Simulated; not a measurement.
Set up this calculation, as the native input.

```yaml
Task: relaxation of cell and atoms
Functional: B3LYP
Potentials_or_basis: built-in PAW
Cutoff: "420 eV (not typed: the program's choice for these potentials)"
k_mesh: 5 × 5 × 5
Occupations: fermi-dirac, width 0.05 eV
Spin: no spin polarisation
```

Crystal: BeSe.

```
Se Be
1.0
     0.00000    2.53500    2.53500
     2.53500    0.00000    2.53500
     2.53500    2.53500    0.00000
Se Be
1 1
Direct
  0.75000 0.75000 0.75000
  0.00000 0.00000 0.00000
```

The input as run:

input

```
crystal:
  lattice:
    - [0.0, 2.535, 2.535]
    - [2.535, 0.0, 2.535]
    - [2.535, 2.535, 0.0]
  atoms:
    - { symbol: Se, position: [0.75, 0.75, 0.75] }
    - { symbol: Be, position: [0.0, 0.0, 0.0] }
hamiltonian:
  xc: b3lyp
  pseudopotentials: { kind: paw }
kpoints:
  mp_grid: { grid: [5, 5, 5] }
scf:
  occupations: { method: fermi_dirac, width: 0.05 }
output:
  forces: true
  stress: true
  eigenvalues: true
  write_density: true
  write_potential: true
  elf: true
  volumetric_format: npy
relax:
  f_tol: 0.01
  max_steps: 40
  cell: { stress_tol: 0.05 }
```

Results of the run:

```yaml
Relaxed_volume: 17.61 Å³/atom
Relaxed_cell: a = 3.679 Å, b = 3.679 Å, c = 3.679 Å, α = 60.00°, β = 60.00°, γ = 60.00°
Space_group_after_relaxing_to_0.05_Å: F-43m (No. 216)
Energy_gained_by_relaxing: 26.3 meV/atom
Ionic_steps: 5
Pressure_after_relaxing: 0.0 GPa
Band_gap_on_the_k_mesh: 4.42 eV, indirect (least direct gap 5.70 eV)
```

Caveat: the k mesh is coarse (spacing up to 0.43 Å⁻¹), so the values aren't converged, least of all with exact exchange; odd divisions of the mesh miss points on the zone boundary, where band edges often lie, so the gap on the mesh can be too wide; the plane-wave basis is chosen anew once the cell has moved, so the energies of steps on either side of that aren't comparable; the PAW data sets come from PBE, with cores solved anew for the run's functional, which leaves a small shift of forces and pressure.

It took 35 s on 1 × NVIDIA H100 80GB HBM3 with 2 threads of AMD EPYC 7R13 Processor (Zen 3) (shared host), peak memory 1.7 GiB.
